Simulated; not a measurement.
KCoF3:

```
Co K F
1.0
     4.07100    0.00000    0.00000
     0.00000    4.07100    0.00000
     0.00000    0.00000    4.07100
Co K F
1 1 3
Cartesian
  2.0693 2.0259 1.9794
  -0.0755 0.0001 -0.0181
  2.0457 2.0391 0.0483
  2.0549 -0.0397 2.0312
  0.0048 2.0768 2.0969
```

The cell isn't the ideal one: atoms moved at random, drawn with an rms of 0.05 Å.

Below is the output of the program for this cell. Logs are shortened: lines on timing, memory, paths and dates and some standing lists are left out, and cuts for length are marked.

```text
Warning: RAYON_NUM_THREADS=2 ignored (pool sized by the plan → 2); use --threads N
Engine: dft, x86_64-unknown-linux-gnu
Pseudopotentials: kind: paw
Pseudopotential: Co, paw, valence charge 17, recommended cutoff 420 eV (normal), Co.paw
Pseudopotential: K, paw, valence charge 9, recommended cutoff 420 eV (normal), K.paw
Pseudopotential: F, paw, valence charge 7, recommended cutoff 420 eV (normal), F.paw
Functional definition: PBEsol
  exchange = pbesol_x
  correlation = pbesol_c
Crystal: 5 atoms, lattice volume = 67.469 Å³
Basis set: ecut = 420 eV, 1357 PW (Γ), exchange–correlation on 60×60×60 points (8 copies of the dense FFT grid, shifted against one another)
Bands: 30, of which v1, the nominal top of the filled ones, is band 24 counted from 1 (23 counted from 0)
Symmetry: 1 space group operations
Space group: P1 (ITA 1), of the structure as read, at distance tolerance 4.1e-5 Å
Magnetic group: BNS 1.1 (UNI 1), of the structure as read, at distance tolerance 4.1e-5 Å
k-points: 172 of 343 (time reversal used)
Non-local potential: Co, projectors of the file, l = 0: 3, l = 1: 2, l = 2: 3, l = 3: 1
Non-local potential: K, projectors of the file, l = 0: 3, l = 1: 2, l = 2: 2
Non-local potential: F, projectors of the file, l = 0: 2, l = 1: 2, l = 2: 1
PAW form: soft (Blöchl's): semilocal exchange-correlation on the pseudo side does not see the compensation charge
PAW frozen core: Co, regenerated for the run's functional, and the local potential with it (the file was generated under x = pbe(κ = 0.804, μ = 0.2195149727645171), c = pbe(β = 0.06672455060314922))
PAW frozen core: K, regenerated for the run's functional, and the local potential with it (the file was generated under x = pbe(κ = 0.804, μ = 0.2195149727645171), c = pbe(β = 0.06672455060314922))
PAW frozen core: F, regenerated for the run's functional, and the local potential with it (the file was generated under x = pbe(κ = 0.804, μ = 0.2195149727645171), c = pbe(β = 0.06672455060314922))
PAW one-centre angular grid: Co, 590 points (default); XC on 64 Gauss nodes
PAW one-centre angular grid: K, 110 points (default); XC on 64 Gauss nodes
[... 30 lines left out ...]
Per-site moments (μB) at R_I (Å): [(2.5019019138138407, 0.7966581519318702), (-0.0010448097359480404, 1.1527636845903944), (0.09483329255290496, 0.7966581519318702), (0.09230179956422149, 0.8275512528989851), (0.0919162757355298, 0.8293639537580588)]
Free energy (F): -9012.573809 eV
Harris-Foulkes:  -9012.573809 eV  (|F-HF|=2.19e-8)
Internal energy: -9012.529471 eV  (E = F + TS)
E sigma→0 (E₀):  -9012.551640 eV
Entropy (-TS):   -0.044338 eV (-8.868 meV/atom)
Fermi energy:    7.010785 eV
--- Per-component energies (eV) ---
  E_band       = -596.435099
  E_kinetic    = 1312.508288
  E_local      = -6455.173555  (includes V_loc(G=0)·N_el)
  E_nonlocal   = 705.047492
  E_hartree    = 2612.797221
  E_xc         = -522.094961
  E_vxc        = -665.760480  (∫ρ·V_xc dr)
  E_paw        = -2829.413340  (= ΣΔE_a)
  E_vpaw       = -718.653997  (= ΣTr[D̂ρ^β])
  E_aug_tail   = 0.006357  (compensation charges beyond the density's cutoff)
  E_ewald      = -3836.630605
  E_core_change = 0.423632  (= ΣΔE_core)
  E_smearing   = -0.044338  (= −TS)
  E_closure    = 0.000000  (closes the sum)
  Σ components = -9012.573809   (vs F -9012.573809, Δ=0.00e0)
--- Forces (eV/Å), atoms counted from 1 ---
  atom   1  Co    -0.27448943    -0.11620382     0.81684273
  atom   2  K      0.13800587    -0.00815991    -0.00208054
  atom   3  F     -0.01028546    -0.08002891    -0.72454995
  atom   4  F     -0.02309781     0.35129738     0.01235387
  atom   5  F      0.16991201    -0.14693514    -0.10256390
  max |Σ_I F_I| component: 4.52e-5 eV/Å
--- Stress (GPa, compression-positive) ---
       -2.015849      -0.007263       0.089233
       -0.007264      -1.952326       0.044750
        0.089228       0.044752      -0.814184
  P = ⅓ Tr σ = -1.5941 GPa (-15.941 kbar)
--- Band table (eV; the first three rows and the last of 344) ---
  k-point 0 ↑: bands = ["-89.5899", "-53.0601", "-52.9971", "-52.9884", "-22.2799", "-16.9391", "-16.4100", "-16.3462", "-5.8385", "-5.8360", "-5.8347", "0.5077", "0.5585", "0.5664", "2.3721", "2.3742", "2.4320", "2.5342", "2.5923", "2.6188", "4.1877", "4.2666", "4.3101", "4.3202", "4.3779", "9.3423", "13.2275", "13.2476", "15.2343", "15.6418"]
  k-point 1 ↑: bands = ["-89.5898", "-53.0603", "-52.9971", "-52.9884", "-22.2758", "-16.9136", "-16.4292", "-16.3446", "-5.8364", "-5.8296", "-5.8275", "0.3144", "0.5784", "0.5857", "2.2271", "2.2448", "2.3026", "2.4020", "2.5721", "2.5871", "4.1930", "4.3250", "4.4547", "4.4818", "4.5810", "9.7060", "13.3855", "13.4214", "15.2998", "15.6390"]
  k-point 2 ↑: bands = ["-89.5898", "-53.0605", "-52.9970", "-52.9884", "-22.2666", "-16.8484", "-16.4797", "-16.3413", "-5.8360", "-5.8117", "-5.8101", "-0.0900", "0.6299", "0.6357", "1.8965", "1.9746", "2.0095", "2.3173", "2.5284", "2.5400", "4.1937", "4.3336", "4.7178", "4.7406", "5.0416", "10.6660", "13.5899", "13.7792", "15.5293", "15.6437"]
  k-point 171 ↓: bands = ["-86.4345", "-49.9486", "-49.9188", "-49.9152", "-22.2542", "-16.5907", "-16.2670", "-16.2225", "-5.8655", "-5.8319", "-5.7912", "0.1330", "0.9463", "0.9871", "1.4695", "1.8038", "2.2058", "2.5169", "2.6152", "2.7079", "6.6552", "6.9564", "6.9883", "8.0344", "8.6578", "12.5585", "13.6209", "14.4601", "15.2915", "15.8510"]
```

Problem. What input gives this log?

Solution. Single point with PBEsol, collinear spin, ferromagnetic start. The files as run (others can give the same):

input.yaml
```yaml
crystal:
  lattice:
    - [4.071, 0.0, 0.0]
    - [0.0, 4.071, 0.0]
    - [0.0, 0.0, 4.071]
  atoms:
    - { symbol: Co, position: [0.508296, 0.497637, 0.486211], spin: 2.0 }
    - { symbol: K, position: [-0.018544, 3.3e-05, -0.004443] }
    - { symbol: F, position: [0.502504, 0.500885, 0.011855] }
    - { symbol: F, position: [0.504757, -0.009741, 0.498936] }
    - { symbol: F, position: [0.001171, 0.510153, 0.515082] }
hamiltonian:
  xc: pbesol
  pseudopotentials: { kind: paw }
magnetization:
  spin_polarized: true
kpoints:
  mp_grid: { grid: [7, 7, 7] }
scf:
  occupations: { method: fermi_dirac, width: 0.05 }
output:
  forces: true
  stress: true
  eigenvalues: true
```

Potentials or basis: built-in PAW.
The run is started by
```bash
$ dft run input.yaml --threads 2 --pin off --max-ram 5632MiB --backend cpu --events-out ev --progress --plain --runs-dir out
```

Caveat: the pressure holds a Pulay correction of +0.6 GPa for the finite cutoff; a cell with one magnetic atom can't hold antiferromagnetic order, which such compounds often take; semilocal functionals often make such compounds metallic where correlation or magnetic order opens a gap, which also shifts bond lengths; the PAW data sets come from PBE, with cores solved anew for the run's functional, which leaves a small shift of forces and pressure.

Cost: the PBEsol single point behind this (5 atoms in its input) needed 49 s of wall time on 2 threads of AMD EPYC 7R13 (Zen 3), with a peak memory of 0.86 GiB. The host was shared, so the time is rough. The program was a development build.
